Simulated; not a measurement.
# WTeSe (TeWSe-type): one cell, many starting occupations (series 2), part 2 of 2

Task: map the metastable states of WTeSe (TeWSe-type) by varying the start. Cell and atoms stay fixed.

DFT LDA+U (U = 3 eV, J = 0.5 eV on W d), plane waves, PAW, no spin–orbit coupling unless a run says so.

### Step 5. Random orbitals: fully mixed, one electron fewer

input.yaml

```yaml
crystal:
  lattice:
    - [3.43710464, 0.0, 0.0]
    - [-1.71855232, 2.97661993, 0.0]
    - [0.0, 0.0, 24.47412973]
  atoms:
    - { symbol: Se, position: [0.6666666667, 0.3333333333, 0.083281] }
    - { symbol: Se, position: [0.6666666667, 0.3333333333, 0.217649] }
    - { symbol: Te, position: [0.3333333333, 0.6666666667, 0.527705] }
    - { symbol: Te, position: [0.3333333333, 0.6666666667, 0.375117] }
    - { symbol: W, position: [0.3333333333, 0.6666666667, 0.150433], spin: 1.0 }
    - { symbol: W, position: [0.6666666667, 0.3333333333, 0.451419], spin: -1.0 }
basis:
  ecutwfc: 420
  ecutrho_ratio: 4
kpoints:
  mp_grid: { grid: [6, 6, 1] }
hamiltonian:
  xc: lda
  hubbard:
    sites:
      - { site: 4, l: d, u: 3.0, j: 0.5, starting_ns: [{ spin: up, occupation_matrix: s4up }, { spin: down, occupation_matrix: s4down }] }
      - { site: 5, l: d, u: 3.0, j: 0.5, starting_ns: [{ spin: up, occupation_matrix: s5up }, { spin: down, occupation_matrix: s5down }] }
    occupation_matrices:
      s4up:
        matrix:
          - [0.23178, -0.13518, 0.18024, -0.32443, 0.01802]
          - [-0.13518, 0.10629, -0.11505, 0.20708, -0.0115]
          - [0.18024, -0.11505, 0.1734, -0.27611, 0.01534]
          - [-0.32443, 0.20708, -0.27611, 0.517, -0.02761]
          - [0.01802, -0.0115, 0.01534, -0.02761, 0.02153]
      s4down:
        matrix:
          - [0.02, 0.0, 0.0, 0.0, 0.0]
          - [0.0, 0.02, 0.0, 0.0, 0.0]
          - [0.0, 0.0, 0.02, 0.0, 0.0]
          - [0.0, 0.0, 0.0, 0.02, 0.0]
          - [0.0, 0.0, 0.0, 0.0, 0.02]
      s5up:
        matrix:
          - [0.02, 0.0, 0.0, 0.0, 0.0]
          - [0.0, 0.02, 0.0, 0.0, 0.0]
          - [0.0, 0.0, 0.02, 0.0, 0.0]
          - [0.0, 0.0, 0.0, 0.02, 0.0]
          - [0.0, 0.0, 0.0, 0.0, 0.02]
      s5down:
        matrix:
          - [0.09507, 0.19571, -0.06434, -0.06166, -0.13941]
          - [0.19571, 0.53023, -0.16775, -0.16076, -0.36345]
          - [-0.06434, -0.16775, 0.07515, 0.05285, 0.11949]
          - [-0.06166, -0.16076, 0.05285, 0.07065, 0.11451]
          - [-0.13941, -0.36345, 0.11949, 0.11451, 0.2789]
    ns_hold: until_converged
scf:
  occupations: { method: gaussian, width: 0.05 }
  lower_state_search: "off"
  max_iter: 150
output:
  forces: true
  stress: true
  eigenvalues: true
  populations: true
  hubbard: { sites: [{ site: 4, l: d }, { site: 5, l: d }] }
magnetization:
  spin_polarized: true
```

The typed matrices are held until the SCF converges, then released.

Run with:

```console
$ dft run input.yaml --threads 4 --pin off --max-ram 6144MiB --backend cpu --events-out ev --progress --plain --runs-dir out
```

Output, shortened:

```text
Warning: crystal.symmetry: narrowed to the stabiliser of the occupation matrices — unitary ops 6 → 1; lowered by the specified shells (site 4, l: d), (site 5, l: d); largest admitted image defect 2.2e-16, smallest excluded 4.1e-1 — at a splitting's scale: the group the occupation [...]
Warning: RAYON_NUM_THREADS=4 ignored (pool sized by the plan → 4); use --threads N
Se: projections on atomic orbitals take those of the free atom [Ar] 3d10 4s2 4p4, of charge +0.00 (hamiltonian.pseudopotentials.projection_atoms); the dataset's partial waves leave at most 2.3e-6 of an orbital's norm unspanned inside its sphere
Te: projections on atomic orbitals take those of the free atom [Kr] 4d10 5s2 5p4, of charge +0.00 (hamiltonian.pseudopotentials.projection_atoms); the dataset's partial waves leave at most 7.8e-6 of an orbital's norm unspanned inside its sphere
W: projections on atomic orbitals take those of the free atom [Kr 4d10 4f14] 5s2 5p6 5d4 6s2, of charge +0.00 (hamiltonian.pseudopotentials.projection_atoms); the dataset's partial waves leave at most 6.5e-5 of an orbital's norm unspanned inside its sphere
[...]
Pseudopotentials: kind: paw
Pseudopotential: Se, paw, valence charge 16, recommended cutoff 420 eV (normal), Se.paw
[...]
WARN: the starting moments were not kept: the SCF closed with an absolute magnetisation of 1.4e-5 μB, where they sum to 2 μB in size (2 sites). That is at most 0.1 of that sum. Measured as dr2_m measures the in/out step, that magnetisation stands 2.3e-11 eV from none, at or under the [...]
WARN: hamiltonian.hubbard: on 4 of 4 specified blocks the occupation matrix of this SCF's result fails the test of the specified filling. At site 4 ↑ (sites count from 0 in the list of atoms of the cell that this SCF solves) the least filled combination of the orbitals specified full has [...]
     1     Se     16.1229     0.0000
     2     Te     15.9200     0.0000
     3     Te     15.9177    -0.0000
     4      W     13.5671     0.0000
     5      W     13.9259    -0.0000
  spilling = 0.004658 (of n_electrons = 92.000000)
--- Occupation matrices: 2 shells (run DFT+U table (all-electron-ortho-atomic); ε = 7.11e-4) ---
  W4 d_5D: site group C3v (3m)
  W4 d_5D up     Tr n = 2.4859  λ = 0.454 0.454 0.505 0.505 0.567  [2× xz 0.50 E(1.00) | 2× x2-y2 0.50 E(1.00) | z2 1.00 A1(1.00)]
  W4 d_5D dn     Tr n = 2.4859  λ = 0.454 0.454 0.505 0.505 0.567  [2× xz 0.50 E(1.00) | 2× x2-y2 0.50 E(1.00) | z2 1.00 A1(1.00)]
  specified occupation → W4 d_5D up: matrix, ‖Δ‖_F = 1.0612, Tr Δ = -1.4359, displaced = 1.1835, d_λ = 1.0053; orbital distance = 1.2466
  specified occupation → W4 d_5D dn: matrix, ‖Δ‖_F = 1.0710, Tr Δ = -2.3859, displaced = 1.1929, d_λ = 1.0710; orbital distance = 0.0000
  W5 d_5D: site group C3v (3m)
  W5 d_5D up     Tr n = 2.6316  λ = 0.508 0.508 0.535 0.535 0.546  [2× yz 0.50 E(1.00) | 2× x2-y2 0.50 E(1.00) | z2 1.00 A1(1.00)]
  W5 d_5D dn     Tr n = 2.6316  λ = 0.508 0.508 0.535 0.535 0.546  [2× xz 0.50 E(1.00) | 2× xy 0.50 E(1.00) | z2 1.00 A1(1.00)]
  specified occupation → W5 d_5D up: matrix, ‖Δ‖_F = 1.1327, Tr Δ = -2.5316, displaced = 1.2658, d_λ = 1.1327; orbital distance = 0.0000
  specified occupation → W5 d_5D dn: matrix, ‖Δ‖_F = 1.1117, Tr Δ = -1.5816, displaced = 1.2413, d_λ = 1.0891; orbital distance = 1.3572
  Tr n, λ and their labels are of the run-group-symmetrised matrices; stabiliser: 12 of 12 elements of G0×{1,Θ} (closed), max defect 9.0e-6 at τ = 1.5e-4
```

Run time: 90 s. Hardware: 4 threads of Arm Neoverse V1, shared host; peak memory 0.95 GiB.

It ends with a gap on the mesh of 0.43 eV, pressure -3.7 GPa, no moment over 0.05 μB in any sphere, largest force component 0.77 eV/Å, 1 symmetry operation imposed. The program reports that the typed filling wasn't kept.

The shells' filling, with natural orbitals sorted by occupation:

| shell | channel | electrons | over 0.8 | 0.2 to 0.8 | under 0.2 |
| --- | --- | --- | --- | --- | --- |
| W 5d (atom 5) | up | 2.49 | 0 | 5 | 0 |
| W 5d (atom 5) | down | 2.49 | 0 | 5 | 0 |
| W 5d (atom 6) | up | 2.63 | 0 | 5 | 0 |
| W 5d (atom 6) | down | 2.63 | 0 | 5 | 0 |

### Step 6. Random orbitals: drawn by pairs, first filling

Edit input.yaml of step 5 so:

```diff
@@ -10,4 +10,4 @@
     - { symbol: Te, position: [0.3333333333, 0.6666666667, 0.375117] }
-    - { symbol: W, position: [0.3333333333, 0.6666666667, 0.150433], spin: 1.0 }
-    - { symbol: W, position: [0.6666666667, 0.3333333333, 0.451419], spin: -1.0 }
+    - { symbol: W, position: [0.3333333333, 0.6666666667, 0.150433], spin: 2.0 }
+    - { symbol: W, position: [0.6666666667, 0.3333333333, 0.451419], spin: -2.0 }
 basis:
@@ -26,7 +26,7 @@
         matrix:
-          - [0.23178, -0.13518, 0.18024, -0.32443, 0.01802]
-          - [-0.13518, 0.10629, -0.11505, 0.20708, -0.0115]
-          - [0.18024, -0.11505, 0.1734, -0.27611, 0.01534]
-          - [-0.32443, 0.20708, -0.27611, 0.517, -0.02761]
-          - [0.01802, -0.0115, 0.01534, -0.02761, 0.02153]
+          - [0.25587, -0.41042, 0.0, 0.0, 0.0]
+          - [-0.41042, 0.73413, 0.0, 0.0, 0.0]
+          - [0.0, 0.0, 0.25587, 0.41042, 0.0]
+          - [0.0, 0.0, 0.41042, 0.73413, 0.0]
+          - [0.0, 0.0, 0.0, 0.0, 0.02]
       s4down:
@@ -47,7 +47,7 @@
         matrix:
-          - [0.09507, 0.19571, -0.06434, -0.06166, -0.13941]
-          - [0.19571, 0.53023, -0.16775, -0.16076, -0.36345]
-          - [-0.06434, -0.16775, 0.07515, 0.05285, 0.11949]
-          - [-0.06166, -0.16076, 0.05285, 0.07065, 0.11451]
-          - [-0.13941, -0.36345, 0.11949, 0.11451, 0.2789]
+          - [0.97, 0.0, 0.0, 0.0, 0.0]
+          - [0.0, 0.02, 0.0, 0.0, 0.0]
+          - [0.0, 0.0, 0.02, 0.0, 0.0]
+          - [0.0, 0.0, 0.0, 0.97, 0.0]
+          - [0.0, 0.0, 0.0, 0.0, 0.02]
     ns_hold: until_converged
```

The typed matrices put 0.97 on the chosen orbitals and 0.02 on the others, and are held until the SCF converges, then released.

Run with:

```console
$ dft run input.yaml --threads 4 --pin off --max-ram 6144MiB --backend cpu --events-out ev --progress --plain --runs-dir out
```

Output, shortened:

```text
Warning: crystal.symmetry: narrowed to the stabiliser of the occupation matrices — unitary ops 6 → 1; lowered by the specified shells (site 4, l: d), (site 5, l: d); largest admitted image defect 4.4e-16, smallest excluded 7.1e-1 — at a splitting's scale: the group the occupation [...]
Warning: RAYON_NUM_THREADS=4 ignored (pool sized by the plan → 4); use --threads N
Se: projections on atomic orbitals take those of the free atom [Ar] 3d10 4s2 4p4, of charge +0.00 (hamiltonian.pseudopotentials.projection_atoms); the dataset's partial waves leave at most 2.3e-6 of an orbital's norm unspanned inside its sphere
Te: projections on atomic orbitals take those of the free atom [Kr] 4d10 5s2 5p4, of charge +0.00 (hamiltonian.pseudopotentials.projection_atoms); the dataset's partial waves leave at most 7.8e-6 of an orbital's norm unspanned inside its sphere
W: projections on atomic orbitals take those of the free atom [Kr 4d10 4f14] 5s2 5p6 5d4 6s2, of charge +0.00 (hamiltonian.pseudopotentials.projection_atoms); the dataset's partial waves leave at most 6.5e-5 of an orbital's norm unspanned inside its sphere
[...]
[... 2 set-up lines as earlier in the session ...]
[...]
WARN: the starting moments were not kept: the SCF closed with an absolute magnetisation of 1.4e-5 μB, where they sum to 4 μB in size (2 sites). That is at most 0.1 of that sum. Measured as dr2_m measures the in/out step, that magnetisation stands 2.6e-11 eV from none, at or under the [...]
WARN: hamiltonian.hubbard: on 4 of 4 specified blocks the occupation matrix of this SCF's result fails the test of the specified filling. At site 4 ↑ (sites count from 0 in the list of atoms of the cell that this SCF solves) the least filled combination of the orbitals specified full has [...]
     1     Se     16.1229    -0.0000
     2     Te     15.9200     0.0000
     3     Te     15.9177     0.0000
     4      W     13.5671     0.0000
     5      W     13.9258    -0.0000
  spilling = 0.004658 (of n_electrons = 92.000000)
--- Occupation matrices: 2 shells (run DFT+U table (all-electron-ortho-atomic); ε = 7.02e-4) ---
  W4 d_5D: site group C3v (3m)
  W4 d_5D up     Tr n = 2.4859  λ = 0.454 0.454 0.505 0.505 0.567  [2× xz 0.50 E(1.00) | 2× x2-y2 0.50 E(1.00) | z2 1.00 A1(1.00)]
  W4 d_5D dn     Tr n = 2.4859  λ = 0.454 0.454 0.505 0.505 0.567  [2× xz 0.50 E(1.00) | 2× x2-y2 0.50 E(1.00) | z2 1.00 A1(1.00)]
  specified occupation → W4 d_5D up: matrix, ‖Δ‖_F = 1.0843, Tr Δ = -0.4859, displaced = 1.2108, d_λ = 0.9957; orbital distance = 1.4998
  specified occupation → W4 d_5D dn: matrix, ‖Δ‖_F = 1.0710, Tr Δ = -2.3859, displaced = 1.1929, d_λ = 1.0710; orbital distance = 0.0000
  W5 d_5D: site group C3v (3m)
  W5 d_5D up     Tr n = 2.6316  λ = 0.508 0.508 0.535 0.535 0.546  [2× xz 0.50 E(1.00) | 2× x2-y2 0.50 E(1.00) | z2 1.00 A1(1.00)]
  W5 d_5D dn     Tr n = 2.6316  λ = 0.508 0.508 0.535 0.535 0.546  [2× xz 0.50 E(1.00) | 2× x2-y2 0.50 E(1.00) | z2 1.00 A1(1.00)]
  specified occupation → W5 d_5D up: matrix, ‖Δ‖_F = 1.1327, Tr Δ = -2.5316, displaced = 1.2658, d_λ = 1.1327; orbital distance = 0.0000
  specified occupation → W5 d_5D dn: matrix, ‖Δ‖_F = 1.0541, Tr Δ = -0.6316, displaced = 1.1753, d_λ = 1.0540; orbital distance = 0.7071
  Tr n, λ and their labels are of the run-group-symmetrised matrices; stabiliser: 12 of 12 elements of G0×{1,Θ} (closed), max defect 1.1e-5 at τ = 1.5e-4
```

Run time: 100 s. Hardware: 4 threads of Arm Neoverse V1, shared host; peak memory 0.96 GiB.

End state: a gap on the mesh of 0.43 eV, pressure -3.7 GPa, no moment over 0.05 μB in any sphere, largest force component 0.77 eV/Å, 1 symmetry operation imposed. The program reports that the typed filling wasn't kept.

The shells' filling, with natural orbitals sorted by occupation:

| shell | channel | electrons | over 0.8 | 0.2 to 0.8 | under 0.2 |
| --- | --- | --- | --- | --- | --- |
| W 5d (atom 5) | up | 2.49 | 0 | 5 | 0 |
| W 5d (atom 5) | down | 2.49 | 0 | 5 | 0 |
| W 5d (atom 6) | up | 2.63 | 0 | 5 | 0 |
| W 5d (atom 6) | down | 2.63 | 0 | 5 | 0 |

### Step 7. The states in order of energy

What follows sums up all 2 parts.

Energies count from the lowest free state and have the smearing extrapolated to zero.

| start | energy (meV/atom) | gap (eV) | pressure (GPa) | largest moment (μB) | SCF cycles | time |
| --- | --- | --- | --- | --- | --- | --- |
| random orbitals: single harmonics, first filling | 0.0 | 0.43 | -3.7 | 0.00 | 73 | 1.7 min |
| random orbitals: fully mixed, first filling (earlier series) | 0.0 | 0.43 | -3.7 | 0.00 | 34 | 63 s |
| random orbitals: single harmonics, second filling | 0.0 | 0.43 | -3.7 | 0.00 | 43 | 62 s |
| random orbitals: drawn by pairs, first filling | 0.0 | 0.43 | -3.7 | 0.00 | 57 | 100 s |
| random orbitals: fully mixed, one electron fewer | 0.0 | 0.43 | -3.7 | 0.00 | 44 | 90 s |
| random orbitals: fully mixed, first filling | 0.0 | 0.43 | -3.7 | 0.00 | 40 | 65 s |

The 6 free runs end within about 1 meV/atom of each other. The lowest state found need not be the ground state, and the geometry wasn't relaxed for any of them. Spin–orbit coupling is left out.
